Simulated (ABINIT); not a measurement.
AlAs:

```
CELL_PARAMETERS angstrom
0.00000 2.83040 2.83040
2.83040 0.00000 2.83040
2.83040 2.83040 0.00000
ATOMIC_POSITIONS crystal
As 0.75000 0.75000 0.75000
Al 0.00000 0.00000 0.00000
```

Base run:

```yaml
Program: ABINIT 10.8.3 (patched build)
Functional: r2SCAN
Potentials_or_basis: JTH PAW PBE v2.0
Cutoff: 490 eV
k_mesh: 8 × 8 × 8
Occupations: fermi-dirac, width 0.05 eV
Spin: no spin polarisation
```

Its results: band gap on the k mesh 1.80 eV, indirect (least direct gap 2.67 eV); pressure 0.5 GPa.

After a change of settings the same cell gave: band gap on the k mesh 1.51 eV, indirect (least direct gap 2.18 eV); pressure 4.1 GPa. Which change was it?
A. functional from r2SCAN to RPBE
B. functional from r2SCAN to PBEsol
C. functional from r2SCAN to LDA
D. functional from r2SCAN to PW91

A.

r2SCAN gives the wider gap, since meta-GGAs in the generalised Kohn-Sham scheme recover part of the derivative discontinuity.

Caveats: the PAW data sets were made with another functional, which shifts forces and pressure a little.

Runs at the PBE level aren't shown here.

Timing: 10 timed runs behind this (inputs of 2 atoms) took 46 s to 2.8 min of wall time each (median 50 s), on one thread of Arm Neoverse V1. For example: LDA band structure, 46 s; r2SCAN band structure, 2.8 min. The times give a sense of scale, and aren't a controlled comparison. The hosts were shared, so the times are rough.
